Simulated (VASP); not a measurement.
# Find the fault: CaSe, Born charge from the Berry-phase polarisation

CaSe, Fm-3m (no. 225), 2 atoms in the cell. r2SCAN, Born charge from Berry-phase polarisation; PAW potentials Se, Ca_sv (PBE set).

The calculation of the macroscopic polarization by means of the Berry-phase expressions (LCALCPOL=.TRUE.) requires your system to be insulating. This does not seem to be the case. VASP will skip this part of your job.

The input:

INCAR:
```
PREC = Accurate ; ENCUT = 340
EDIFF = 1E-7 ; ISMEAR = -1
SIGMA = 1.0 ; LREAL = F
LASPH = T ; ALGO = Normal
NELM = 120 ; LWAVE = F
LCHARG = F ; METAGGA = R2SCAN
LMIXTAU = T ; LCALCPOL = T
DIPOL = 0.127 0.213 0.319 ; KPAR = 1
```

KPOINTS:
```
Automatic mesh
0
Gamma
  6 6 6
  0 0 0
```

POSCAR.step1:
```
CaSe
 1.0000000000000000
     0.0000000000000000    2.9716676077936248    2.9716676077936248
     2.9716676077936248    0.0000000000000000    2.9716676077936248
     2.9716676077936248    2.9716676077936248    0.0000000000000000
 Se  Ca
   1   1
Direct
  0.5000000000000000  0.5000000000000000  0.5000000000000000
 -0.0033651139090299 -0.0033651139090299  0.0033651139090299
```

POSCAR.step2:
```
CaSe
 1.0000000000000000
     0.0000000000000000    2.9716676077936248    2.9716676077936248
     2.9716676077936248    0.0000000000000000    2.9716676077936248
     2.9716676077936248    2.9716676077936248    0.0000000000000000
 Se  Ca
   1   1
Direct
  0.5000000000000000  0.5000000000000000  0.5000000000000000
  0.0033651139090299  0.0033651139090299 -0.0033651139090299
```

Commands (each step's output is kept before the next begins):
```
cat potpaw_PBE.64/Se/POTCAR potpaw_PBE.64/Ca_sv/POTCAR > POTCAR
cp POSCAR.step1 POSCAR
mpirun -np 2 vasp_std > vasp.out
rm WAVECAR CHG
cp POSCAR.step2 POSCAR
mpirun -np 2 vasp_std > vasp.out
```

## Answer

Cause: wide smearing, so the filled bands are not separate. Berry phases are defined for full bands that a gap parts from the empty ones.

Changes that mend it:
```
(all steps)
- ISMEAR = -1
- SIGMA = 1.0
+ ISMEAR = 0
+ SIGMA = 0.02
```

Time and hardware: 3 timed runs behind this (inputs of 2 atoms; 1 unconverged or failed) lasted 58 s to 25 min of wall time each, on 2 MPI ranks of Intel Xeon 6975P-C (Granite Rapids). For example: r2SCAN relaxation, 25 min. The hosts were shared with other jobs.
